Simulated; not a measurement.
# Ca2Ta2O7, one structure, two calculations

Cell: a computed structure from the Materials Project (it need not be an observed phase).

Space group Fd-3m:1 (No. 227); a = 10.4488 Å.

```
site  Wyckoff  site symmetry       x       y       z
  Ca      16d           .-3m  0.3750  0.3750  0.6250
  Ta      16c           .-3m  0.3750  0.3750  0.1250
  O9      48f           2.mm  0.5000  0.3076  0.0000
 O17       8b           -43m  0.0000  0.0000  0.5000
```

One atom of each set is listed; the run and its k-mesh use a cell of 22 atoms with edges of 7.39, 7.39, 7.39 Å.

First run. Computed with an electronic-structure code: DFT, PBE, plane waves and PAW, scalar-relativistic, 420 eV cutoff, Γ-centred 4×4×4 k-points, Fermi–Dirac smearing 0.02 eV.

```json
{"site": "Ca", "V_zz (10²¹ V/m²)": "-8.86", "η": "0.00"}
{"site": "Ta", "V_zz (10²¹ V/m²)": "6.42", "η": "0.00"}
{"site": "O9", "V_zz (10²¹ V/m²)": "0.72", "η": "0.75"}
```

Second run. The same atoms and settings, except that the functional is LDA.

Q: Given the first result, estimate the second.

A: 

```csv
site,V_zz,η,change of V_zz
Ca,-8.98,0.00,-0.12
Ta,6.47,0.00,+0.05
O9,-0.43,0.88,–
```

The largest change of V_zz along a kept axis is on Ca, from -8.86 to -8.98. The whole tensor moves most on O9, by 0.32 along its most changed direction. In per cent, |V_zz| changes by +1 on Ca, +1 on Ta (all sites that start above 0.5, bar those whose gradient vanishes or changes sign or whose main axis turns by over 40°). On O9 the largest principal value lies along another axis in the second run, so the two V_zz can't be compared directly. Sites without a gradient aren't listed.

Without spin–orbit coupling the gradients at and beside Ta can be off by some per cent, at some sites by more.
For the first run: With these PAW files V_zz is typically within 2 to 3 % of all-electron values, but misses above 10 % occur on Ta.
For the second run: At this cell the LDA pressure is -7 GPa, so with LDA the cell would shrink if it were relaxed.

Time and hardware: of two timed runs behind this (inputs of 22 atoms), the shorter needed 14 s of wall time and the longer 15 s, on one thread of Intel Xeon 6975P-C (Granite Rapids). Launch command: `dft run input.yaml --threads 1 --pin off --max-ram 2560MiB --backend cpu --events-out ev --progress --plain --runs-dir out`. The hosts were shared with other jobs. The program was a development build.
